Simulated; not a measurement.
Runs of the program on Ta2O5. The structure is orthorhombic, space group Pmmm (No. 47). Conventional cell: a = 3.677 Å, b = 3.897 Å, c = 6.217 Å, α = 90.00°, β = 90.00°, γ = 90.00°. Ta (site symmetry mmm) has 6 O at 1.84 to 1.98 Å as nearest neighbours. Ta (site symmetry mmm) has 6 O at 1.95 to 2.16 Å as nearest neighbours. Around O (site symmetry mmm) lie 2 Ta at 1.95 Å. O (site symmetry mmm) is surrounded by 2 Ta at 1.84 Å. Around O (site symmetry mmm) lie 2 Ta at 1.95 Å. O (site symmetry mm2) is surrounded by 3 Ta at 1.98 to 2.16 Å and 1 O at 2.25 Å.

```tsv
task	level	cell	k mesh	target pressure (GPa)	points for each segment of the path	gap on the mesh (eV)	pressure (GPa)	relaxed volume (Å³/atom)
relaxation of cell and atoms	revPBE+D3(BJ)	relaxed	7 × 7 × 5	-	-	(a)	0.0	13.24
relaxation of cell and atoms	revPBE	relaxed	7 × 7 × 5	-	-	0.49	0.0	(b)
relaxation of cell and atoms	PBE	relaxed to 2 GPa	5 × 5 × 4	2	-	0.60	2.0	-
band structure	BLYP	as given	7 × 7 × 5	-	10	0.34	13.8	-
```

Alike in all rows: potentials or basis built-in PAW; no spin polarisation; cutoff (eV) 420; smearing fermi-dirac 0.05 eV.

Task: Fill in the values left out.

Result: (a) 0.50; (b) 13.56.

Caveats: spin-orbit coupling is left out, which moves the levels of the heavy elements; odd divisions of the mesh miss points on the zone boundary, where band edges often lie, so the gap on the mesh can be too wide (some runs); the plane-wave basis is chosen anew once the cell has moved, so the energies of steps on either side of that aren't comparable (some runs); the PAW data sets come from PBE, with cores solved anew for the run's functional, which leaves a small shift of forces and pressure (some runs); the k mesh misses the band edges, so the gap on the mesh is wider than the one along the path (some runs).

A k mesh can miss the band edges, and the runs leave out spin-orbit coupling on Ta.

Wall times with 7 atoms in the input: BLYP band structure, 6.9 s; PBE cell relaxation, 18 s; revPBE+D3(BJ) cell relaxation, 24 s; revPBE cell relaxation, 25 s. They ran on 4 threads of Arm Neoverse V1 or Arm Neoverse V2. Launch command: `dft run input.yaml --threads 4 --pin off --max-ram 11264MiB --backend cpu --events-out ev --progress --plain --runs-dir out`. The times give a sense of scale, and aren't a controlled comparison. The hosts were shared, and the program was a development build.
